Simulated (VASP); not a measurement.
# AlP (F-43m) in VASP: notebook, part 2 of 2

VASP 6.6.1. Earlier steps stand in the parts before.

## 4. G0W0 quasiparticle levels, PBE

Input file POSCAR:

```
AlP
1.0
    0.0000000000      2.7255000000      2.7255000000
    2.7255000000      0.0000000000      2.7255000000
    2.7255000000      2.7255000000      0.0000000000
P Al
1 1
Direct
    0.7500000000      0.7500000000      0.7500000000
    0.0000000000      0.0000000000      0.0000000000
```

Input file INCAR.step1:

```
  ALGO = Normal
  EDIFF = 1E-8
  ENCUT = 450
  GGA = PE
  ISMEAR = 0
  LASPH = True
  LCHARG = False
  LREAL = False
  LWAVE = True
  NELM = 100
  PREC = Accurate
  SIGMA = 0.01
```

Input file INCAR.step2:

```
  ALGO = Exact
  EDIFF = 1E-8
  ENCUT = 450
  GGA = PE
  ISMEAR = 0
  ISTART = 1
  LASPH = True
  LCHARG = False
  LOPTICS = True
  LREAL = False
  LWAVE = True
  NBANDS = 28
  NELM = 1
  PREC = Accurate
  SIGMA = 0.01
```

Input file INCAR.step3:

```
  ALGO = EVGW0
  EDIFF = 1E-8
  ENCUT = 450
  ENCUTGW = 150
  GGA = PE
  ISMEAR = 0
  ISTART = 1
  LASPH = True
  LCHARG = False
  LREAL = False
  LWAVE = False
  NBANDS = 28
  NBANDSGW = 12
  NELMGW = 1
  NOMEGA = 48
  PREC = Accurate
  PRECFOCK = Fast
  SIGMA = 0.01
```

Input file KPOINTS:

```
k-points
0
Gamma
  3 3 3
```

Potentials or basis: VASP PAW PBE potentials, release 64 (P_GW, Al_GW).

Run with:

```bash
cat potpaw_PBE.64/P_GW/POTCAR potpaw_PBE.64/Al_GW/POTCAR > POTCAR
cp INCAR.step1 INCAR
mpirun -np 1 vasp_std > vasp.out
cp INCAR.step2 INCAR
mpirun -np 1 vasp_std > vasp.out
cp INCAR.step3 INCAR
mpirun -np 1 vasp_std > vasp.out
```

OUTCAR:

```text
EDIFF = 1E-8
   ENCUT = 450
   ENCUTGW = 150
   GGA = PE
   ISMEAR = 0
   ISTART = 1
   LASPH = True
   LREAL = False
   NELMGW = 1
   PREC = Accurate
   PRECFOCK = Fast

 Found      4 irreducible k-points:

 Following reciprocal coordinates:
            Coordinates               Weight
[... 85 lines left out ...]
      1      -7.5325      -7.8324     -11.4639     -11.0661     -18.3884       0.7539       2.0000       1.4318
      2       4.0186       3.8442     -12.2139     -11.9873     -14.4720       0.7699       2.0000       0.0863
      3       4.0186       3.8442     -12.2139     -11.9873     -14.4720       0.7699       2.0000       0.0863
      4       4.0186       3.8442     -12.2139     -11.9873     -14.4720       0.7699       2.0000       0.0863
      5       7.3455       8.0202      -9.2548     -10.1275      -5.2000       0.7731       0.0000      -0.0960
      6       8.5126       9.2526      -8.6753      -9.6479      -4.7204       0.7609       0.0000      -0.1002
      7       8.5126       9.2526      -8.6753      -9.6479      -4.7204       0.7609       0.0000      -0.1002
      8       8.5126       9.2526      -8.6753      -9.6479      -4.7204       0.7609       0.0000      -0.1002
      9      12.7747      13.7284      -8.6931      -9.9378      -4.1382       0.7662       0.0000      -0.1810
     10      12.7747      13.7284      -8.6931      -9.9378      -4.1382       0.7662       0.0000      -0.1810
     11      14.2953      14.6368      -7.2938      -7.7231      -2.1975       0.7957       0.0000      -0.4179
     12      16.2347      16.6710      -7.4115      -7.9861      -2.0547       0.7593       0.0000      -0.6076
[... 36 lines left out ...]
      1      -5.3117      -5.4749     -12.2961     -12.0561     -18.5217       0.6798       2.0000       0.8696
      2      -0.9402      -1.3649     -11.0003     -10.4171     -14.5550       0.7282       2.0000       0.2255
      3       0.4339       0.0079     -10.7298     -10.1583     -13.5865       0.7454       2.0000       0.1506
      4       2.5228       2.2221     -11.6733     -11.2765     -14.1946       0.7578       2.0000       0.0986
      5       6.7839       7.2863      -8.1404      -8.7830      -4.3897       0.7818       0.0000      -0.0841
      6      10.4000      11.1231      -9.1129     -10.0455      -4.9274       0.7754       0.0000      -0.1498
      7      11.5511      12.3174      -8.8027      -9.8324      -4.1493       0.7443       0.0000      -0.2152
      8      11.8214      12.6879      -9.4946     -10.6622      -5.0235       0.7422       0.0000      -0.1913
      9      12.9114      13.7415      -8.7117      -9.8046      -4.0419       0.7595       0.0000      -0.2474
     10      12.9183      13.5383      -8.4977      -9.3301      -3.2712       0.7449       0.0000      -0.3270
     11      19.2473      19.8725      -7.9025      -8.7317      -2.4092       0.7540       0.0000      -0.7357
     12      19.7016      20.2737      -7.9675      -8.7127      -2.3057       0.7677       0.0000      -0.8443
```

OUTCAR.step1:

```text
EDIFF = 1E-8
   ENCUT = 450
   GGA = PE
   ISMEAR = 0
   LASPH = True
[... 151 lines left out ...]
 -----------------------------------------------------------------------------------
      4.08825      4.08825      4.08825         0.000000      0.000000     -0.000000
      0.00000      0.00000      0.00000        -0.000000     -0.000000      0.000000
 -----------------------------------------------------------------------------------
    total drift:                                0.000000      0.000000      0.000000

  FREE ENERGIE OF THE ION-ELECTRON SYSTEM (eV)
  ---------------------------------------------------
  free  energy   TOTEN  =        -9.9912697340 eV

  energy  without entropy=       -9.9912697340  energy(sigma->0) =       -9.99126973
```

It took 36 s on 1 thread of Intel Xeon Platinum 8259CL at 2.50GHz (Skylake/Cascade Lake), shared host; peak memory 0.24 GiB.

The run converged, but some of its settings lie outside the range that counts as converged, so its numbers aren't taken as properties of the crystal.

What came out:

```yaml
Band_gap_on_the_k_mesh_mean-field_level: 2.15 eV, indirect (least direct gap 3.33 eV)
Quasiparticle_gap: 2.77 eV
Least_direct_quasiparticle_gap: 4.18 eV
```

Caveat: the k mesh is coarse (spacing up to 0.67 Å⁻¹), so the values aren't converged; bands, screening cutoff and mesh are small and nothing is extrapolated, so the quasiparticle values aren't converged; an odd mesh through Γ misses points on the zone boundary, where band edges often lie.

## 5. G0W0 quasiparticle levels, PBE

POSCAR is that of step 4.

INCAR.step1 is that of step 4.

INCAR.step2 is that of step 4.

Edit INCAR.step3 of step 4 so:

```diff
@@ -3,3 +3,3 @@
   ENCUT = 450
-  ENCUTGW = 150
+  ENCUTGW = 100
   GGA = PE
```

Input file KPOINTS:

```
k-points
0
Gamma
  4 4 4
```

Potentials or basis: VASP PAW PBE potentials, release 64 (P_GW, Al_GW).

Run with:

```bash
cat potpaw_PBE.64/P_GW/POTCAR potpaw_PBE.64/Al_GW/POTCAR > POTCAR
cp INCAR.step1 INCAR
mpirun -np 1 vasp_std > vasp.out
cp INCAR.step2 INCAR
mpirun -np 1 vasp_std > vasp.out
cp INCAR.step3 INCAR
mpirun -np 1 vasp_std > vasp.out
```

OUTCAR:

```text
EDIFF = 1E-8
   ENCUT = 450
   ENCUTGW = 100
   GGA = PE
   ISMEAR = 0
   ISTART = 1
   LASPH = True
   LREAL = False
   NELMGW = 1
   PREC = Accurate
   PRECFOCK = Fast

 Found      8 irreducible k-points:

 Following reciprocal coordinates:
            Coordinates               Weight
  0.000000  0.000000  0.000000      1.000000
  0.250000  0.000000  0.000000      8.000000
[... 88 lines left out ...]
      3       3.9452       3.8033     -12.1624     -11.9767     -14.1744       0.7639       2.0000       0.0765
      4       3.9452       3.8033     -12.1624     -11.9767     -14.1744       0.7639       2.0000       0.0765
      5       7.2815       7.9902      -9.2275     -10.1449      -5.4558       0.7724       0.0000      -0.0909
      6       8.4862       9.2631      -8.6489      -9.6661      -4.8472       0.7638       0.0000      -0.0977
      7       8.4862       9.2631      -8.6489      -9.6661      -4.8472       0.7638       0.0000      -0.0977
      8       8.4862       9.2631      -8.6489      -9.6661      -4.8472       0.7638       0.0000      -0.0977
      9      12.7420      13.6882      -8.6838      -9.9463      -4.1671       0.7494       0.0000      -0.2047
     10      12.7420      13.6882      -8.6838      -9.9463      -4.1671       0.7494       0.0000      -0.2047
     11      14.2550      14.6163      -7.3140      -7.7918      -2.2792       0.7560       0.0000      -0.3645
     12      16.2099      16.6605      -7.4394      -8.0347      -2.0990       0.7570       0.0000      -0.6181
[... 68 lines left out ...]
      1      -6.0224      -6.1809     -11.8891     -11.6598     -18.3678       0.6913       2.0000       1.0517
      2      -0.4225      -0.7770     -11.1227     -10.6261     -14.5196       0.7139       2.0000       0.1919
      3       1.0908       0.7387     -10.9698     -10.4929     -13.6164       0.7382       2.0000       0.1198
      4       3.0955       2.8839     -11.8582     -11.5788     -14.0465       0.7574       2.0000       0.0875
      5       7.7022       8.3586      -8.3867      -9.2359      -4.6578       0.7729       0.0000      -0.0911
      6      10.0430      10.7405      -8.9695      -9.8883      -4.9646       0.7590       0.0000      -0.1313
      7      10.1360      10.9125      -8.6546      -9.6882      -4.3287       0.7513       0.0000      -0.1526
      8      10.5694      11.3732      -9.2266     -10.3038      -4.8612       0.7462       0.0000      -0.1618
      9      11.5489      12.3328      -8.4545      -9.4902      -4.1258       0.7569       0.0000      -0.1828
     10      15.0309      15.7249      -8.5660      -9.5112      -3.0689       0.7342       0.0000      -0.4910
     11      17.2258      18.0617      -8.7599      -9.8747      -3.2984       0.7499       0.0000      -0.6429
     12      17.6287      18.3995      -8.2343      -9.2589      -2.8836       0.7524       0.0000      -0.6548

 [... further k-points ...]
```

OUTCAR.step2:

```text
EDIFF = 1E-8
   ENCUT = 450
   GGA = PE
   ISMEAR = 0
[... 561 lines left out ...]
  --------------------------------------------------------------------------------------------------------------
     0.00000    12.20768    12.20768    12.20768    -0.00000    -0.00000    -0.00000
     0.56528    12.40212    12.40212    12.40212    -0.00000    -0.00000    -0.00000
     1.13057    13.04084    13.04084    13.04084    -0.00000    -0.00000    -0.00000
     1.69585    14.30908    14.30908    14.30908    -0.00000    -0.00000    -0.00000
     2.26114    16.72082    16.72082    16.72082    -0.00000    -0.00000    -0.00000
     2.82642    22.05947    22.05947    22.05947    -0.00000    -0.00000    -0.00000
[... 92 lines left out ...]
    55.39788     0.90669     0.90669     0.90669     0.00000     0.00000     0.00000
    55.96317     0.90863     0.90863     0.90863     0.00000     0.00000     0.00000
```

Run time: 55 s. Hardware: 1 thread of Intel Xeon Platinum 8259CL at 2.50GHz (Skylake/Cascade Lake), shared host; peak memory 0.29 GiB.

These settings aren't checked as converged: the numbers below hold their error.

What came out:

| Item | Value |
| --- | --- |
| Band gap on the k mesh, mean-field level | 1.55 eV, indirect (least direct gap 3.34 eV) |
| Quasiparticle gap | 2.09 eV |
| Least direct quasiparticle gap | 4.19 eV |

Caveat: the k mesh is coarse (spacing up to 0.50 Å⁻¹), so the values aren't converged; bands, screening cutoff and mesh are small and nothing is extrapolated, so the quasiparticle values aren't converged.

## 6. G0W0 quasiparticle levels, PBE

POSCAR is that of step 5.

INCAR.step1 is that of step 5.

Edit INCAR.step2 of step 5 so:

```diff
@@ -11,3 +11,3 @@
   LWAVE = True
-  NBANDS = 28
+  NBANDS = 165
   NELM = 1
```

Edit INCAR.step3 of step 5 so:

```diff
@@ -3,3 +3,3 @@
   ENCUT = 450
-  ENCUTGW = 100
+  ENCUTGW = 50
   GGA = PE
@@ -11,3 +11,3 @@
   LWAVE = False
-  NBANDS = 28
+  NBANDS = 165
   NBANDSGW = 12
```

Input file KPOINTS:

```
k-points
0
Gamma
  3 3 3
```

Potentials or basis: VASP PAW PBE potentials, release 64 (P_GW, Al_GW).

Run with:

```bash
cat potpaw_PBE.64/P_GW/POTCAR potpaw_PBE.64/Al_GW/POTCAR > POTCAR
cp INCAR.step1 INCAR
mpirun -np 1 vasp_std > vasp.out
cp INCAR.step2 INCAR
mpirun -np 1 vasp_std > vasp.out
cp INCAR.step3 INCAR
mpirun -np 1 vasp_std > vasp.out
```

OUTCAR:

```text
EDIFF = 1E-8
   ENCUT = 450
   ENCUTGW = 50
   GGA = PE
   ISMEAR = 0
   ISTART = 1
   LASPH = True
   LREAL = False
   NELMGW = 1
   PREC = Accurate
   PRECFOCK = Fast

 Found      4 irreducible k-points:

 Following reciprocal coordinates:
            Coordinates               Weight
  0.000000  0.000000  0.000000      1.000000
  0.333333  0.000000  0.000000      8.000000
  0.333333  0.333333  0.000000      6.000000
 -0.333333  0.333333  0.000000     12.000000
   k-points           NKPTS =      4   k-points in BZ     NKDIM =     27   number of bands    NBANDS=    165
   number of dos      NEDOS =    301   number of ions     NIONS =      2
   total plane-waves  NPLWV =  21952
   dimension x,y,z NGX =    28 NGY =   28 NGZ =   28
   dimension x,y,z NGXF=    56 NGYF=   56 NGZF=   56
   ions per type =               1   1
   NGX,Y,Z   is equivalent  to a cutoff of  12.08, 12.08, 12.08 a.u.
   NGXF,Y,Z  is equivalent  to a cutoff of  24.15, 24.15, 24.15 a.u.
 SYSTEM =  unknown system
   PREC   = accura    normal or accurate (medium, high low for compatibility)
   ISTART =      1    job   : 0-new  1-cont  2-samecut
   ICHARG =      0    charge: 1-file 2-atom 10-const
   ISPIN  =      1    spin polarized calculation?
   LNONCOLLINEAR =      F non collinear calculations
   LSORBIT =      F    spin-orbit coupling
   LASPH  =      T    aspherical Exc in radial PAW
   ENCUT  =  450.0 eV  33.07 Ry    5.75 a.u.   6.67  6.67  6.67*2*pi/ulx,y,z
   NELM   =     60;   NELMIN=  2; NELMDL=  0     # of ELM steps
   EDIFF  = 0.1E-07   stopping-criterion for ELM
   LREAL  =      F    real-space projection
   EDIFFG = 0.1E-06   stopping-criterion for IOM
   NSW    =      0    number of steps for IOM
   IBRION =     -1    ionic relax: 0-MD 1-quasi-New 2-CG
   NFREE  =      0    steps in history (QN), initial steepest desc. (CG)
   ISIF   =      0    stress and relaxation
   ISYM   =      3    0-nonsym 1-usesym 2-fastsym
   POTIM  = 0.5000    time-step for ionic-motion
   TEBEG  =    0.0;   TEEND  =   0.0 temperature during run
   PSTRESS=    0.0 pullay stress
   NELECT =       8.0000    total number of electrons
   NUPDOWN=      -1.0000    fix difference up-down
   EMIN   =  10.00;   EMAX   =-10.00  energy-range for DOS
   EFERMI =   0.00;   METHOD = LEGACY
   ISMEAR =     0;   SIGMA  =   0.01  broadening in eV -4-tet -1-fermi 0-gaus
   EFERMI_NEDOS =   21; number of points for ismear=-14 and -15
   IALGO  =     38    algorithm
   IMIX   =      4    mixing-type and parameters
     AMIX     =   0.40;   BMIX     =  1.00
     AMIX_MAG =   1.60;   BMIX_MAG =  1.00
  volume/ion in A,a.u.               =      20.25       136.63
  Fermi-wavevector in a.u.,A,eV,Ry     =   0.953488  1.801831 12.369596  0.909140
  Thomas-Fermi vector in A             =   2.082148
   LORBIT       =      0    0 simple, 1 ext, 2 COOP (PROOUT), +10 PAW based schemes
   GGA     = PE    functional components
   LHFCALC =     T    Hartree Fock is set to
   PRECFOCK=fast      Normal, Fast or Accurate (Low or Medium for compatibility)
   ENCUT4O =  -1.0   cutoff for four orbital integrals eV
   NKREDX  =     1    reduce k-point grid by
   NKREDY  =     1    reduce k-point grid by
   NKREDZ  =     1    reduce k-point grid by
   AEXX    =    1.0000 exact exchange contribution
   HFSCREEN=    0.0000 screening length (either q_TF or 0.3 A-1)
   HFSCREENC=   0.0000 screening length for correlation (either q_TF or 0.3 A-1)
   ENCUTFOCK=  -1.0 apply spherical cutoff to Coloumb kernel
   IVDW    =     0    specifies the selected vdW correction
   LEPSILON=     F    determine dielectric tensor
   LRPA    =     F    only Hartree local field effects (RPA)
   LRPAFORCE           =     F    calculate RPA forces
   ENCUTGW             =  50.0    cutoff for response function in eV
   ENCUTGWSOFT         =  40.0    soft cutoff for Coulomb kernel in GW response function in eV
   ENCUTLF             =  -1.0    cutoff for local field effects
   NELMGW              =     1    number of iterations in solving QP/BSE equation
   NELMHF              =     1    number of iterations in the inner HF iteration
   NKREDLFX            =     1    NKREDLFY  =   1   NKREDLFZ  =   1
 non-spin polarized calculation
 Gauss-broadening in eV      SIGMA  =   0.01
  energy-cutoff  :      450.00
  volume of cell :       40.49
 maximum number of plane-waves:       893
 NGX is ok and might be reduce to    28
  NGX = 16; NGY = 16; NGZ = 16
   NGX = 13   NGY = 13   NGZ = 13
 maximum number of plane-waves:        34
 NGX is ok and might be reduce to    10

 QP shifts <psi_nk| G(iteration)W_0 |psi_nk>: iteration 1
 for sc-GW calculations column KS-energies equals QP-energies in previous step
 and V_xc(KS)=  KS-energies - (<T + V_ion + V_H > + <T+V_H+V_ion>^1  + <V_x>^1)

 k-point   1 :       0.0000    0.0000    0.0000
  band No.  KS-energies  QP-energies   sigma(KS)   V_xc(KS)     V^pw_x(r,r')   Z            occupation Imag(sigma)

      1      -7.5325      -7.8621     -11.5031     -11.0661     -18.3884       0.7544       2.0000       1.4128
      2       4.0186       3.7421     -12.3446     -11.9873     -14.4720       0.7741       2.0000       0.0827
      3       4.0186       3.7421     -12.3446     -11.9873     -14.4720       0.7741       2.0000       0.0827
      4       4.0186       3.7421     -12.3446     -11.9873     -14.4720       0.7741       2.0000       0.0827
      5       7.3455       7.8154      -9.5209     -10.1275      -5.2000       0.7746       0.0000      -0.0946
      6       8.5126       8.9746      -9.0409      -9.6479      -4.7204       0.7611       0.0000      -0.0971
      7       8.5126       8.9746      -9.0409      -9.6479      -4.7204       0.7611       0.0000      -0.0971
      8       8.5126       8.9746      -9.0409      -9.6479      -4.7204       0.7611       0.0000      -0.0971
      9      12.7747      13.3523      -9.1829      -9.9378      -4.1382       0.7651       0.0000      -0.1719
     10      12.7747      13.3523      -9.1829      -9.9378      -4.1382       0.7651       0.0000      -0.1719
     11      14.2953      14.2501      -7.7800      -7.7231      -2.1975       0.7937       0.0000      -0.4262
     12      16.2347      16.2283      -7.9945      -7.9861      -2.0547       0.7592       0.0000      -0.6048
[... 36 lines left out ...]
      1      -5.3117      -5.4617     -12.2756     -12.0561     -18.5217       0.6832       2.0000       0.8622
      2      -0.9402      -1.4526     -11.1206     -10.4171     -14.5550       0.7284       2.0000       0.2234
      3       0.4339      -0.1189     -10.8996     -10.1583     -13.5865       0.7459       2.0000       0.1440
      4       2.5228       2.1151     -11.8120     -11.2765     -14.1946       0.7613       2.0000       0.0923
      5       6.7839       7.0208      -8.4788      -8.7830      -4.3897       0.7787       0.0000      -0.0846
      6      10.4000      10.8414      -9.4767     -10.0455      -4.9274       0.7761       0.0000      -0.1417
      7      11.5511      12.0060      -9.2192      -9.8324      -4.1493       0.7418       0.0000      -0.2047
      8      11.8214      12.3968      -9.8821     -10.6622      -5.0235       0.7377       0.0000      -0.1786
      9      12.9114      13.3818      -9.1838      -9.8046      -4.0419       0.7578       0.0000      -0.2346
     10      12.9183      13.2133      -8.9337      -9.3301      -3.2712       0.7442       0.0000      -0.3145
     11      19.2473      19.4015      -8.5279      -8.7317      -2.4092       0.7570       0.0000      -0.7186
     12      19.7016      19.7848      -8.6035      -8.7127      -2.3057       0.7621       0.0000      -0.8306
```

OUTCAR.step2:

```text
EDIFF = 1E-8
   ENCUT = 450
   GGA = PE
   ISMEAR = 0
[... 518 lines left out ...]
  --------------------------------------------------------------------------------------------------------------
     0.00000    16.48132    16.48132    16.48132    -0.00000    -0.00000     0.00000
     1.78139    20.13951    20.13951    20.13951    -0.00000    -0.00000     0.00000
     3.56279    32.50966    32.50966    32.50966    -0.00000    -0.00000     0.00000
     5.34418     0.67951     0.67951     0.67951     0.00000     0.00000    -0.00000
     7.12558    -6.77302    -6.77302    -6.77302     0.00000     0.00000     0.00000
     8.90697    -2.48962    -2.48962    -2.48962    -0.00000     0.00000    -0.00000
[... 92 lines left out ...]
   174.57663     0.98807     0.98807     0.98807     0.00000     0.00000    -0.00000
   176.35802     0.98832     0.98832     0.98832     0.00000     0.00000    -0.00000
```

Run time: 33 s. Hardware: 1 thread of Intel Xeon Platinum 8259CL at 2.50GHz (Skylake/Cascade Lake), shared host; peak memory 0.25 GiB.

These settings aren't checked as converged: the numbers below hold their error.

What came out:

```
Band gap on the k mesh, mean-field level : 2.15 eV, indirect (least direct gap 3.33 eV)
Quasiparticle gap                        : 2.62 eV
Least direct quasiparticle gap           : 4.07 eV
```

Caveat: the k mesh is coarse (spacing up to 0.67 Å⁻¹), so the values aren't converged; bands, screening cutoff and mesh are small and nothing is extrapolated, so the quasiparticle values aren't converged; an odd mesh through Γ misses points on the zone boundary, where band edges often lie.

## 7. For comparison

An earlier run on the cell as given: functional PBE; potentials or basis VASP PAW PBE potentials, release 64 (P, Al); cutoff 520 eV; k mesh 8 × 8 × 8; occupations fermi-dirac, width 0.05 eV; no spin polarisation.

- Pressure: 2.6 GPa
- Band gap on the k mesh: 1.57 eV, indirect (least direct gap 3.35 eV)
